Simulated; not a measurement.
How much do the gradients of GaN with vanadium replacing Ga depend on the method?

Cell: a supercell of GaN (wurtzite type, P6_3mc) built from an entry of the Crystallography Open Database (COD), with the ions relaxed around the defect (PBE).

```
V Ga N
1.0
     6.36000    0.00000    0.00000
    -3.18000    5.50792    0.00000
     0.00000    0.00000   10.33200
V Ga N
1 15 16
Direct
  0.16667 0.33333 0.99695
  0.16667 0.33333 0.49928
  0.16271 0.83135 0.00176
  0.16658 0.83329 0.49929
  0.66865 0.33729 0.00176
  0.66671 0.33342 0.49929
  0.66865 0.83135 0.00176
  0.66671 0.83329 0.49929
  0.33466 0.16534 0.25018
  0.33345 0.16655 0.74682
  0.33466 0.66931 0.25018
  0.33345 0.66689 0.74682
  0.83069 0.16534 0.25018
  0.83311 0.16655 0.74682
  0.83333 0.66667 0.25191
  0.83333 0.66667 0.74854
  0.16667 0.33333 0.17948
  0.16667 0.33333 0.68863
  0.16606 0.83303 0.18843
  0.16700 0.83350 0.68902
  0.66697 0.33394 0.18843
  0.66650 0.33300 0.68902
  0.66697 0.83303 0.18843
  0.66650 0.83350 0.68902
  0.33294 0.16706 0.43765
  0.32998 0.17002 0.93963
  0.33294 0.66588 0.43765
  0.32998 0.65996 0.93963
  0.83412 0.16706 0.43765
  0.84004 0.17002 0.93963
  0.83333 0.66667 0.43936
  0.83333 0.66667 0.93755
```

Atom numbers follow the list; atoms alike are taken as one site, whose name carries the number of the first.

First run. Computed with an electronic-structure code: DFT, PBE, plane waves and PAW, scalar-relativistic, collinear spin, 420 eV cutoff, Γ-centred 4×4×2 k-points, Fermi–Dirac smearing 0.01 eV, cell charge +1. Start moments as typed (μB): 1 on each V, none on the rest.

```csv
site,atom,V_zz (10²¹ V/m²),η,m (μB)
V,1,0.007,0.00,0.73
Ga3,3,-3.48,0.73,0.00
Ga5,5,-3.48,0.73,0.00
Ga9,9,3.83,0.05,0.00
Ga11,11,3.83,0.05,0.00
Ga10,10,4.83,0.01,0.00
Ga12,12,4.83,0.01,0.00
Ga16,16,1.39,0.00,0.00
N17,17,-1.40,0.00,-0.02
N19,19,-0.23,0.26,0.00
N21,21,-0.23,0.26,0.00
N26,26,-1.56,0.40,-0.02
N28,28,-1.56,0.40,-0.02
N32,32,-0.37,0.00,0.00
```

Second run. The same atoms and settings, except that the functional is r2SCAN and the cutoff is 500 eV.

Task: Given the first result, estimate the second.

Result: 

```json
{"site": "V", "atom": "1", "V_zz": "9.15", "η": "0.09", "change of V_zz": "–", "m (μB)": "0.76"}
{"site": "Ga3", "atom": "3", "V_zz": "-3.15", "η": "0.63", "change of V_zz": "+0.33", "m (μB)": "0.00"}
{"site": "Ga5", "atom": "5", "V_zz": "-3.92", "η": "0.53", "change of V_zz": "-0.44", "m (μB)": "0.00"}
{"site": "Ga9", "atom": "9", "V_zz": "3.56", "η": "0.06", "change of V_zz": "-0.27", "m (μB)": "0.00"}
{"site": "Ga11", "atom": "11", "V_zz": "4.19", "η": "0.00", "change of V_zz": "+0.36", "m (μB)": "0.00"}
{"site": "Ga10", "atom": "10", "V_zz": "4.58", "η": "0.02", "change of V_zz": "-0.25", "m (μB)": "0.00"}
{"site": "Ga12", "atom": "12", "V_zz": "5.36", "η": "0.02", "change of V_zz": "+0.53", "m (μB)": "0.00"}
{"site": "Ga16", "atom": "16", "V_zz": "1.47", "η": "0.03", "change of V_zz": "+0.08", "m (μB)": "0.00"}
{"site": "N17", "atom": "17", "V_zz": "1.31", "η": "0.85", "change of V_zz": "–", "m (μB)": "-0.01"}
{"site": "N19", "atom": "19", "V_zz": "-0.22", "η": "0.68", "change of V_zz": "+0.01", "m (μB)": "0.00"}
{"site": "N21", "atom": "21", "V_zz": "0.31", "η": "0.35", "change of V_zz": "–", "m (μB)": "0.00"}
{"site": "N26", "atom": "26", "V_zz": "-1.42", "η": "0.95", "change of V_zz": "+0.14", "m (μB)": "-0.02"}
{"site": "N28", "atom": "28", "V_zz": "-1.33", "η": "0.27", "change of V_zz": "+0.23", "m (μB)": "-0.02"}
{"site": "N32", "atom": "32", "V_zz": "-0.35", "η": "0.62", "change of V_zz": "+0.02", "m (μB)": "0.00"}
```

The largest change of V_zz along a kept axis is on Ga12, from 4.83 to 5.36. The whole tensor moves most on V, by 9.15 along its most changed direction. Small gradients that grow severalfold: V (0.007 to 9.15). In per cent, |V_zz| changes by -9 to +13 on Ga (all sites that start above 2). Where |V_zz| stays above 0.1 and the axes keep their order, η moves most on N32, from 0.00 to 0.62. On N28 V_xx and V_yy change places (or their axes turn by over 50°), so the two values of η hide a larger change. On N17, N21, V, N18 (not all in the table) the largest principal value lies along another axis in the second run, so the two V_zz can't be compared directly. The table leaves out 10 of the 24 sites, with |V_zz| up to 1.24; their tensors move by 0.08 at most along any direction. The statements above cover all sites. The first run finds no gap above 0.1 eV, the second does.

The defect repeats with the cell of 32 atoms, so it feels its images: sites between two images don't show the values beside a lone defect, and zeros or small values of η there can come from the images' arrangement. Ga and N carry a gradient in the pure host already, so the values there aren't the defect's effect alone. A uniform background compensates the cell's charge.
For the first run: The relaxation keeps the site symmetry 3m of the start, so the impurity can move only along its axis; a distortion that would localise the partly filled state isn't explored. The defect cell has no gap above 0.1 eV on its mesh, so the values can hang on the smearing and the k-mesh. The cell keeps the host's lattice, where the PBE pressure is 9 GPa (in a charged cell this depends on the convention for the mean potential).
For the second run: The relaxation keeps the site symmetry 3m of the start, so the impurity can move only along its axis; a start off the site could end lower. The electronic state that the run reached has lower symmetry than the atoms (orbital or charge order), so like atoms can differ and cubic sites can carry a gradient. The program didn't check the stability of this electronic state in full, so a lower one may lie near. With a gap of 0.2 eV on this mesh, small gradients can still move by 0.1 × 10²¹ V/m² or more as the k-mesh gets denser.

Of two timed runs behind this (inputs of 32 atoms), the shorter took 2.6 min of wall time and the longer 8 min, on 4 threads of Arm Neoverse V2 or Intel Xeon Platinum 8488C (Sapphire Rapids). Launch command: `dft run input.yaml --threads 4 --pin off --max-ram 8192MiB --backend cpu --events-out ev --progress --plain --runs-dir out`. The machines were shared, so the times are rough. The program was a development build.
